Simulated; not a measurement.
Input file:

```yaml
crystal:
  lattice:
    - [2.8477731018, 0.0, 0.0]
    - [-1.4238865509, 2.4662438504, 0.0]
    - [0.0, 0.0, 4.2600728253]
  atoms:
    - { symbol: Li, position: [0.6666666667, 0.3333333333, 0.0] }
    - { symbol: Pd, position: [0.0, 0.0, 0.5] }
basis:
  ecutwfc: 420
kpoints:
  mp_grid: { grid: [18, 18, 10] }
hamiltonian:
  xc: pbe
scf:
  occupations: { method: gaussian, width: 0.1 }
output:
  forces: true
  stress: true
  eigenvalues: true
relax:
  adjacent_minimum: "off"
  f_tol: 0.01
  max_steps: 30
  cell: { stress_tol: 0.1, fix: [volume] }
```

It can be run as
```bash
dft run input.yaml --threads 1 --pin off --backend cpu --events-out ev --progress --plain --runs-dir out  # memory cap (--max-ram) not shown
```

All numbers below come from DFT PBE, scalar-relativistic, plane waves, PAW.

From the run's log, abridged:

```
Pseudopotentials: kind: paw
Pseudopotential: Li, paw, valence charge 3, recommended cutoff 420 eV (normal)
Pseudopotential: Pd, paw, valence charge 18, recommended cutoff 420 eV (normal)
Functional definition: PBE
Crystal: 2 atoms, lattice volume = 29.920 Å³
Basis set: ecut = 420 eV, 579 PW (Γ), exchange–correlation on 40×40×60 points (8 copies of the dense FFT grid, shifted against one another)
Bands: 15, of which v1, the nominal top of the filled ones, is band 11 counted from 1 (10 counted from 0)
Symmetry: 12 space group operations
Space group: P-6m2 (ITA 187), of the structure as read, at distance tolerance 3.1e-5 Å
k-points: 222 of 3240 (time reversal used)
Initial density: superposition of atomic densities (neutral atoms: chi_scale 0, normalization atom), corrected by the library's trained network
Initial wavefunctions: pseudopotential atomic-orbital guess
Functional: x = pbe(κ = 0.804, μ = 0.21951497), c = pbe(β = 0.06672455)
SCF iter   1: F=—  HF=-7178.393340 eV  |F-HF|=—  |Δ(HF+E_count)|=         —  Δρ=2.08e-3  dr2=1.08e-3  ethr=1.77e-3  ⟨swp⟩=5.1  Hψ=17204  notcnv=0
SCF iter   2: F=—  HF=-7178.393600 eV  |F-HF|=—  |Δ(HF+E_count)|=   2.60e-4  Δρ=1.17e-3  dr2=3.63e-4  ethr=5.15e-6  ⟨swp⟩=1.2  Hψ=5329  notcnv=0
SCF iter   3: F=—  HF=-7178.393653 eV  |F-HF|=—  |Δ(HF+E_count)|=   5.26e-5  Δρ=2.88e-4  dr2=3.10e-5  ethr=1.73e-6  ⟨swp⟩=2.0  Hψ=4253  notcnv=0
SCF iter   4: F=—  HF=-7178.393674 eV  |F-HF|=—  |Δ(HF+E_count)|=   2.07e-5  Δρ=7.73e-5  dr2=1.65e-6  ethr=1.48e-7  ⟨swp⟩=1.3  Hψ=3550  notcnv=0
SCF iter   5: F=-7178.393674 eV  HF=-7178.393674 eV  |F-HF|=5.12e-9  |Δ(HF+E_count)|=   1.70e-7  Δρ=1.21e-5  dr2=1.22e-8  ethr=7.84e-9  ⟨swp⟩=2.3  Hψ=4313  notcnv=0
SCF iter   6: F=-7178.393674 eV  HF=-7178.393674 eV  |F-HF|=5.70e-10  |Δ(HF+E_count)|=   3.88e-9  Δρ=2.64e-6  dr2=1.09e-9  ethr=5.83e-11  ⟨swp⟩=2.4  Hψ=11339  notcnv=0
SCF 1 converged in 6 iterations: F = -7178.393674 eV  dr2 = 1.09e-9
relax step   1: F+E_penalty+E_count = -7178.39367378 eV  Δ(F+E_penalty+E_count) = +0.000e0 eV  max|allowed force component| = 2.949e-17 eV/Å  Δτ_max = 0.0000 Å  P = -4.037 GPa  Ω = 29.920 Å³  fix = [volume]  reactions: volume -4.037 GPa (6 SCF iters, dr2 threshold 1.00e-7 eV, accepted)
Initial density: handed on by an earlier stage of this run
Initial wavefunctions: those handed on with the density
SCF iter   1: F=—  HF=-7178.393851 eV  |F-HF|=—  |Δ(HF+E_count)|=         —  Δρ=3.03e-4  dr2=1.83e-5  ethr=4.24e-7  ⟨swp⟩=2.0  Hψ=19905  notcnv=0
SCF iter   2: F=—  HF=-7178.393874 eV  |F-HF|=—  |Δ(HF+E_count)|=   2.32e-5  Δρ=1.22e-4  dr2=1.83e-6  ethr=8.73e-8  ⟨swp⟩=1.3  Hψ=3664  notcnv=0
SCF iter   3: F=-7178.393874 eV  HF=-7178.393874 eV  |F-HF|=4.15e-8  |Δ(HF+E_count)|=   1.48e-7  Δρ=3.29e-5  dr2=1.90e-7  ethr=8.70e-9  ⟨swp⟩=1.8  Hψ=5004  notcnv=0
SCF iter   4: F=-7178.393874 eV  HF=-7178.393874 eV  |F-HF|=9.32e-10  |Δ(HF+E_count)|=   8.96e-9  Δρ=4.18e-6  dr2=2.50e-9  ethr=9.06e-10  ⟨swp⟩=2.5  Hψ=5107  notcnv=0
SCF iter   5: F=-7178.393874 eV  HF=-7178.393874 eV  |F-HF|=2.55e-11  |Δ(HF+E_count)|=  4.39e-10  Δρ=6.78e-7  dr2=5.32e-11  ethr=1.19e-11  ⟨swp⟩=2.7  Hψ=5680  notcnv=0
SCF iter   6: F=-7178.393874 eV  HF=-7178.393874 eV  |F-HF|=2.73e-12  |Δ(HF+E_count)|=  3.73e-11  Δρ=1.18e-7  dr2=3.43e-12  ethr=1.00e-12  ⟨swp⟩=1.0  Hψ=7799  notcnv=0
SCF 2 converged in 6 iterations: F = -7178.393874 eV  dr2 = 3.43e-12
relax step   2: F+E_penalty+E_count = -7178.39387442 eV  Δ(F+E_penalty+E_count) = -2.006e-4 eV  max|allowed force component| = 4.395e-17 eV/Å  Δτ_max = 0.0000 Å  P = -3.978 GPa  Ω = 29.920 Å³  energy of the carried Pulay correction = +2.446e-6 eV  fix = [volume]  reactions: volume -3.978 GPa (6 SCF iters, dr2 threshold 2.00e-7 eV, accepted)
Initial wavefunctions: pseudopotential atomic-orbital guess (no wavefunctions were taken with the density)
SCF iter   1: F=—  HF=-7178.393846 eV  |F-HF|=—  |Δ(HF+E_count)|=         —  Δρ=5.85e-6  dr2=2.06e-9  ethr=8.75e-9  ⟨swp⟩=3.1  Hψ=24893  notcnv=0
SCF iter   2: F=—  HF=-7178.393872 eV  |F-HF|=—  |Δ(HF+E_count)|=   2.53e-5  Δρ=3.15e-6  dr2=7.20e-10  ethr=9.80e-12  ⟨swp⟩=2.1  Hψ=5708  notcnv=0
SCF iter   3: F=-7178.393872 eV  HF=-7178.393872 eV  |F-HF|=2.15e-10  |Δ(HF+E_count)|=  9.46e-10  Δρ=9.58e-7  dr2=4.10e-11  ethr=3.43e-12  ⟨swp⟩=2.5  Hψ=5236  notcnv=0
SCF iter   4: F=-7178.393872 eV  HF=-7178.393872 eV  |F-HF|=6.37e-12  |Δ(HF+E_count)|=  2.24e-10  Δρ=2.42e-7  dr2=5.14e-12  ethr=1.00e-12  ⟨swp⟩=1.3  Hψ=3431  notcnv=0
SCF iter   5: F=-7178.393872 eV  HF=-7178.393872 eV  |F-HF|=1.82e-12  |Δ(HF+E_count)|=  9.09e-12  Δρ=2.45e-8  dr2=3.49e-14  ethr=1.00e-12  ⟨swp⟩=1.0  Hψ=3330  notcnv=0
SCF iter   6: F=-7178.393872 eV  HF=-7178.393872 eV  |F-HF|=1.82e-12  |Δ(HF+E_count)|=  1.82e-12  Δρ=3.77e-9  dr2=2.51e-15  ethr=1.00e-12  ⟨swp⟩=1.0  Hψ=3330  notcnv=0
SCF iter   7: F=-7178.393872 eV  HF=-7178.393872 eV  |F-HF|=2.73e-12  |Δ(HF+E_count)|=    0.00e0  Δρ=8.69e-10  dr2=1.94e-16  ethr=1.00e-12  ⟨swp⟩=1.0  Hψ=7548  notcnv=0
SCF 3 converged in 7 iterations: F = -7178.393872 eV  dr2 = 1.94e-16
SCF converged after 7 iterations
Free energy (F): -7178.393872 eV
Harris-Foulkes:  -7178.393872 eV  (|F-HF|=2.73e-12)
Internal energy: -7178.389238 eV  (E = F + TS)
E sigma→0 (E₀):  -7178.391555 eV
Entropy (-TS):   -0.004634 eV (-2.317 meV/atom)
Fermi energy:    10.542430 eV
--- Per-component energies (eV) ---
  E_band       = -360.684895
  E_kinetic    = 536.530388
  E_local      = -2832.171167  (includes V_loc(G=0)·N_el)
  E_nonlocal   = 183.749064
  E_hartree    = 1159.767519
  E_xc         = -179.318168
  E_vxc        = -225.246312  (∫ρ·V_xc dr)
  E_paw        = -3771.694953  (= ΣΔE_a)
  E_vpaw       = -343.082082  (= ΣTr[D̂ρ^β])
  E_aug_tail   = 0.000177  (compensation charges beyond the density's cutoff)
  E_ewald      = -2275.252098
  E_smearing   = -0.004634  (= −TS)
--- Forces (eV/Å), atoms counted from 1 ---
  atom   1  Li     0.00000000     0.00000000     0.00000000
  atom   2  Pd     0.00000000     0.00000000     0.00000000
--- Stress (GPa, compression-positive) ---
       -3.990690       0.000000       0.000000
        0.000000      -3.990690       0.000000
        0.000000       0.000000      -3.953434
  P = ⅓ Tr σ = -3.9783 GPa (-39.783 kbar)
--- Band table (eV; the first three rows and the last of 222) ---
  k-point 0: bands = ["-73.3038", "-39.0229", "-38.9247", "-38.9247", "-35.1455", "5.0520", "7.0465", "8.2780", "8.2780", "9.5706", "9.5706", "11.8302", "17.5768", "26.2497", "26.2497"]
  k-point 1: bands = ["-73.3038", "-39.0231", "-38.9247", "-38.9247", "-35.1453", "5.0946", "7.0798", "8.2791", "8.2791", "9.5666", "9.5666", "11.5183", "18.0072", "26.2627", "26.2627"]
  k-point 2: bands = ["-73.3038", "-39.0238", "-38.9247", "-38.9247", "-35.1445", "5.2084", "7.1911", "8.2820", "8.2820", "9.5559", "9.5559", "10.7861", "19.0939", "26.2835", "26.2835"]
  k-point 221: bands = ["-73.2776", "-39.0802", "-39.0794", "-38.9917", "-35.1135", "7.6369", "7.9219", "8.0087", "8.2060", "9.0600", "13.5347", "15.8445", "16.3605", "17.3562", "17.5029"]
--- Relaxed structure (2 steps of the walk, 2 accepted, 1 SCFs on fresh bases) ---
  F+E_penalty+E_count = -7178.39387165 eV   max|allowed force component| = 4.510e-17 eV/Å   (the final SCF, on the basis selected at the relaxed cell)
  cell:  # Å, volume = 29.9198 Å³
    - [2.84273364, 0.0, 0.0]
    - [-1.42136682, 2.46187955, 0.0]
    - [0.0, 0.0, 4.27519029]
  atoms:
    - { symbol: Li, position: [0.66666666, 0.33333333, 0.0] }
    - { symbol: Pd, position: [0.0, 0.0, 0.49999999] }
```

The relaxation met its thresholds.

The PBE fixed-volume relaxation behind this (2 atoms in its input) took 17 s of wall time on one thread (processor not recorded). The program was a development build.
